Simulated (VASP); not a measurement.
# AlAs in VASP: one cell, several levels of theory, part 2 of 2

VASP 6.6.1, plane waves, PAW. Earlier steps stand in the parts before.

## 3. r2SCAN at this geometry

Input file INCAR:

```
ENCUT = 520.000000
SIGMA = 0.010000
EDIFF = 1.00e-07
ALGO = Normal
METAGGA = R2SCAN
PREC = Accurate
IBRION = -1
ISIF = 2
ISMEAR = 0
NBANDS = 11
NELM = 120
NSW = 0
LASPH = .TRUE.
LCHARG = .FALSE.
LWAVE = .FALSE.
LREAL = .FALSE.
```

Input file KPOINTS:

```
KPOINTS created by Atomic Simulation Environment
0
Gamma
8 8 8
0 0 0
```

Input file KPOINTS_OPT:

```
special points
7
Reciprocal
0.0000000000 0.0000000000 0.0000000000 1
-0.5000000000 -0.5000000000 0.0000000000 1
-0.3750000000 -0.3750000000 0.2500000000 1
-0.3750000000 0.0000000000 0.3750000000 1
0.0000000000 0.0000000000 0.5000000000 1
-0.5000000000 -0.2500000000 0.2500000000 1
0.0000000000 0.5000000000 0.5000000000 1
```

Input file POSCAR:

```
Al As
 1.0000000000000000
     0.0000000000000000    2.8389251754000000    2.9927949199000001
     2.8389251754000000    0.0000000000000000    2.9927949199000001
     2.8389251754000000    2.8389251754000000    0.0000000000000000
 Al  As
   1   1
Cartesian
  0.0000000000000000  0.0000000000000000  0.0000000000000000
  1.4194625877000000  1.4194625877000000  1.4963974599500003
```

Run with:

```bash
mpirun -np 1 vasp_std
```

Printed to the terminal (iteration lines stand in OSZICAR):

```text
POSCAR found type information on POSCAR AlAs
 POSCAR found :  2 types and       2 ions
 -----------------------------------------------------------------------------
|                                                                             |
|                                                                             |
|     You enforced a specific xc type in the INCAR file but a different       |
|     I HOPE YOU KNOW WHAT YOU ARE DOING!                                     |
|                                                                             |
 -----------------------------------------------------------------------------

 LDA part: xc-table for (None), standard interpolation
 POSCAR, INCAR and KPOINTS ok, starting setup
 FFT: planning ... GRIDC
 FFT: planning ... GRID_SOFT
 FFT: planning ... GRID
 WAVECAR not read
 entering main loop
 Start KPOINTS_OPT (optional k-point list driver)
k-point batch [1-7\7]
```

OSZICAR:

```text
N       E                     dE             d eps       ncg     rms          rms(c)
DAV:   1     0.267714216538E+00    0.26771E+00   -0.29714E+03  1298   0.551E+02
DAV:   2    -0.227944770125E+02   -0.23062E+02   -0.22233E+02  1623   0.900E+01
DAV:   3    -0.239059299598E+02   -0.11115E+01   -0.11093E+01  1652   0.194E+01
DAV:   4    -0.239151638982E+02   -0.92339E-02   -0.92332E-02  1549   0.205E+00
DAV:   5    -0.239153404776E+02   -0.17658E-03   -0.17658E-03  1606   0.277E-01    0.414E+00
DAV:   6    -0.226354685062E+02    0.12799E+01   -0.65311E-01  1453   0.350E+00    0.238E+00
DAV:   7    -0.226403595445E+02   -0.48910E-02   -0.17241E-01  1430   0.189E+00    0.101E+00
DAV:   8    -0.226468503739E+02   -0.64908E-02   -0.11742E-02  1612   0.669E-01    0.181E-01
DAV:   9    -0.226467950673E+02    0.55307E-04   -0.10750E-03  1533   0.146E-01    0.129E-01
DAV:  10    -0.226468459412E+02   -0.50874E-04   -0.13371E-04  1499   0.854E-02    0.382E-02
DAV:  11    -0.226468436407E+02    0.23005E-05   -0.98425E-06  1487   0.157E-02    0.179E-02
DAV:  12    -0.226468454281E+02   -0.17874E-05   -0.53765E-06  1522   0.932E-03    0.356E-03
DAV:  13    -0.226468454701E+02   -0.41993E-07   -0.10064E-06  1441   0.410E-03    0.818E-04
DAV:  14    -0.226468453963E+02    0.73758E-07   -0.33267E-08   811   0.113E-03
   1 F= -.22646845E+02 E0= -.22646845E+02  d E =-.144171E-13
       N       E                     dE             ncg
DAV:   1     0.646252686367E+03   -0.16420E+04      154
DAV:   2     0.491119818591E+03   -0.15513E+03      186
DAV:   3     0.485213821669E+03   -0.59060E+01      219
DAV:   4     0.485177153011E+03   -0.36669E-01      195
DAV:   5     0.485176354037E+03   -0.79897E-03      192
DAV:   6     0.485176333736E+03   -0.20302E-04      216
DAV:   7     0.485176332958E+03   -0.77798E-06      200
DAV:   8     0.485176332929E+03   -0.28880E-07      162
```

Parts of OUTCAR:

```text
k-points           NKPTS =     59   k-points in BZ     NKDIM =     59   number of bands    NBANDS=     11

   NELECT =       8.0000    total number of electrons

   dimension x,y,z NGX =    32 NGY =   32 NGZ =   30
   dimension x,y,z NGXF=    64 NGYF=   64 NGZF=   60

  energy-cutoff  :      520.00
  volume of cell :       48.24
      direct lattice vectors                 reciprocal lattice vectors
     0.000000000  2.838925175  2.992794920    -0.176122993  0.176122993  0.167067913
     2.838925175  0.000000000  2.992794920     0.176122993 -0.176122993  0.167067913
     2.838925175  2.838925175  0.000000000     0.176122993  0.176122993 -0.167067913

 k-points in reciprocal lattice and weights: KPOINTS created by Atomic Simulation Env
   0.00000000  0.00000000  0.00000000       0.002
   0.12500000  0.00000000  0.00000000       0.016
   0.25000000  0.00000000  0.00000000       0.016
   0.37500000  0.00000000  0.00000000       0.016
   0.50000000  0.00000000  0.00000000       0.008
   0.12500000  0.12500000  0.00000000       0.004
   0.25000000  0.12500000  0.00000000       0.016
   0.37500000  0.12500000  0.00000000       0.016
[... 51 more k-points ...]

 E-fermi :   3.3029

 k-point     1 :       0.0000    0.0000    0.0000
  band No.  band energies     occupation
      1      -8.8163      2.00000
      2       2.9696      2.00000
      3       3.2569      2.00000
      4       3.2570      2.00000
      5       5.3163      0.00000
      6       7.7304      0.00000
      7       7.7304      0.00000
      8       7.8304      0.00000
      9      12.0394      0.00000
     10      12.5406      0.00000
     11      13.0420      0.00000

 k-point     2 :       0.1250    0.0000    0.0000
  band No.  band energies     occupation
      1      -8.6682      2.00000
      2       1.7702      2.00000
      3       2.8961      2.00000
      4       3.1255      2.00000
      5       6.0899      0.00000
      6       7.9409      0.00000
      7       8.0174      0.00000
      8       8.2374      0.00000
      9      11.6100      0.00000
     10      12.3721      0.00000
     11      13.2543      0.00000

 k-point     3 :       0.2500    0.0000    0.0000
  band No.  band energies     occupation
      1      -8.2600      2.00000
      2      -0.1452      2.00000
      3       2.5332      2.00000
      4       2.8621      2.00000
      5       5.9751      0.00000
      6       8.3083      0.00000
      7       8.4700      0.00000
      8       9.8314      0.00000
      9      11.7849      0.00000
     10      12.0374      0.00000
     11      13.1975      0.00000

 k-point     4 :       0.3750    0.0000    0.0000
  band No.  band energies     occupation
      1      -7.7405      2.00000
      2      -1.6549      2.00000
      3       2.2428      2.00000
      4       2.6497      2.00000
      5       5.6277      0.00000
      6       8.1868      0.00000
      7       8.4949      0.00000
      8      11.2833      0.00000
      9      12.9858      0.00000
     10      13.0863      0.00000
     11      13.6645      0.00000

 k-point     5 :       0.5000    0.0000    0.0000
  band No.  band energies     occupation
      1      -7.4690      2.00000
      2      -2.2662      2.00000
      3       2.1362      2.00000
      4       2.5725      2.00000
      5       5.4926      0.00000
      6       8.0832      0.00000
      7       8.4126      0.00000
      8      11.4294      0.00000
      9      14.5162      0.00000
     10      15.0039      0.00000
     11      15.3258      0.00000

 k-point     6 :       0.1250    0.1250    0.0000
  band No.  band energies     occupation
      1      -8.6307      2.00000
      2       1.6481      2.00000
      3       2.8184      2.00000
      4       2.8184      2.00000
      5       6.6806      0.00000
      6       7.2679      0.00000
      7       8.5045      0.00000
      8       8.5045      0.00000
      9      10.5075      0.00000
     10      13.3033      0.00000
     11      13.4919      0.00000

 k-point     7 :       0.2500    0.1250    0.0000
  band No.  band energies     occupation
      1      -8.3172      2.00000
      2       0.2812      2.00000
      3       2.3371      2.00000
      4       2.4791      2.00000
      5       6.8828      0.00000
      6       7.5697      0.00000
      7       9.0325      0.00000
      8       9.1807      0.00000
      9      10.7766      0.00000
     10      13.1728      0.00000
     11      14.3836      0.00000

 k-point     8 :       0.3750    0.1250    0.0000
  band No.  band energies     occupation
      1      -7.8252      2.00000
      2      -1.1950      2.00000
      3       1.7502      2.00000
      4       2.2936      2.00000
      5       6.6091      0.00000
      6       7.8153      0.00000
      7       9.3159      0.00000
      8       9.9837      0.00000
      9      12.5474      0.00000
     10      13.8471      0.00000
     11      14.0252      0.00000

 k-point     9 :       0.5000    0.1250    0.0000
  band No.  band energies     occupation
      1      -7.4248      2.00000
      2      -2.0937      2.00000
      3       1.3333      2.00000
      4       2.3226      2.00000
      5       6.4617      0.00000
      6       7.7817      0.00000
      7       9.0280      0.00000
      8      11.5652      0.00000
      9      13.2574      0.00000
     10      14.9028      0.00000
     11      14.9679      0.00000

 k-point    10 :      -0.3750    0.1250    0.0000
  band No.  band energies     occupation
      1      -7.4968      2.00000
      2      -1.9168      2.00000
      3       1.2040      2.00000
      4       2.5470      2.00000
      5       6.5117      0.00000
      6       8.0262      0.00000
      7       8.8040      0.00000
      8      11.2714      0.00000
      9      12.6726      0.00000
     10      13.4321      0.00000
     11      15.4451      0.00000

 k-point    11 :      -0.2500    0.1250    0.0000
  band No.  band energies     occupation
      1      -7.9592      2.00000
      2      -0.7604      2.00000
      3       1.4081      2.00000
      4       2.8803      2.00000
      5       6.7481      0.00000
      6       8.3106      0.00000
      7       8.6007      0.00000
      8       9.7650      0.00000
      9      11.3183      0.00000
     10      13.4156      0.00000
     11      14.5359      0.00000

[... the tables of k-points 12 to 59 left out ...]

  Total       -0.7493390     -0.7493390     -1.8388348      0.0000000      0.0000000      0.0000000
  in kB      -24.8870863    -24.8870863    -61.0714810      0.0000000      0.0000000      0.0000000
  external PRESSURE =     -36.9485512 kB  Pullay stress =       0.0000000 kB

 POSITION                                       TOTAL-FORCE (eV/Angst)
 -----------------------------------------------------------------------------------
      0.00000      0.00000      0.00000         0.000000      0.000000     -0.000000
      1.41946      1.41946      1.49640        -0.000000     -0.000000      0.000000
 -----------------------------------------------------------------------------------
    total drift:                                0.000313      0.000313      0.000011

  FREE ENERGIE OF THE ION-ELECTRON SYSTEM (eV)
  ---------------------------------------------------
  free  energy   TOTEN  =       -22.6468453963 eV

  energy  without entropy=      -22.6468453963  energy(sigma->0) =      -22.64684540
```

Hardware: 1 MPI rank of Intel Xeon Platinum 8488C, shared host.

The levels at the points of KPOINTS_OPT are read from vasprun.xml.

Levels at the named points, in eV from the top of band v (v: the last filled band by count, c: the next):

```tsv
point	v−1	v	c	c+1
Γ	0.00	0.00	2.06	4.47
X	-1.96	-1.96	1.97	2.90
U	-3.34	-1.59	2.81	5.61
K	-3.34	-1.96	2.42	4.98
L	-1.12	-0.68	2.24	4.83
W	-3.11	-2.76	4.73	5.82
```

The r2SCAN gap is 1.70 eV and indirect (Γ to (0.00, 0.50, 0.50)), with 2.06 eV as the least direct one. Pressure: -3.69 GPa; the forces vanish within 0.01 eV/Å.

## 4. Results

This closing draws on all 2 parts.

| level | gap (eV) | pressure (GPa) | unnamed code: gap (eV) | unnamed code: pressure (GPa) |
| --- | --- | --- | --- | --- |
| PBE | 1.37 | -1.58 | 1.38 | -1.72 |
| r2SCAN | 1.70 | -3.69 | 1.71 | -3.64 |

**Reading.** The gap runs from 1.37 eV (PBE) to 1.70 eV (r2SCAN). At this one volume the pressure spans -3.7 GPa (r2SCAN) to -1.6 GPa (PBE): PBE wants the largest cell and r2SCAN the smallest. The two programs agree on the gap within 0.02 eV, far less than the spread between functionals. The two codes have different PAW datasets and cutoffs. VASP's cell holds 8 valence electrons and the unnamed code's 18.

Wall-clock times with 2 atoms in the input: PBE single point, 34 s; r2SCAN single point, 96 s. They ran on one MPI rank of Intel Xeon Platinum 8488C. The times give a sense of scale, and aren't a controlled comparison. The machines were shared, so the times are rough.
